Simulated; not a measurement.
**YbS: the effect of functional**

The system is YbS.

```
Yb S
1.0
     0.00000    2.87585    2.87585
     2.87585    0.00000    2.87585
     2.87585    2.87585    0.00000
Yb S
1 1
Cartesian
  2.8759 2.8759 2.8759
  0.0000 0.0000 0.0000
```

The cell isn't the ideal one: volume scaled by 1.04.

Alike in all runs:

```yaml
Program: an electronic-structure code
Task: single point
Potentials_or_basis: all-electron LAPW, scalar-relativistic
Basis_error_allowed: 0.001 eV/atom
k_mesh: 8 × 8 × 8
Occupations: fermi-dirac, width 0.05 eV
Spin: collinear spin, ferromagnetic start
Starting_moments: "[1.0, 0.0] μB"
```

```tsv
functional	cutoff	pressure (GPa)
LDA	224 eV (chosen from the basis error)	-10.0
PBEsol	223 eV (chosen from the basis error)	?
r2SCAN	223 eV (chosen from the basis error)	-5.5
```

Task: What does the run with functional PBEsol give?

Result: Pressure -7.7 GPa.

Caveats: an open f shell can end in a state above the lowest; the starting moments weren't kept.

Timing: 3 timed runs behind this (inputs of 2 atoms) took 16 to 30 s of wall time each, on 2 threads of Intel Xeon Platinum 8375C (Ice Lake). The hosts were shared, and the program was a development build.
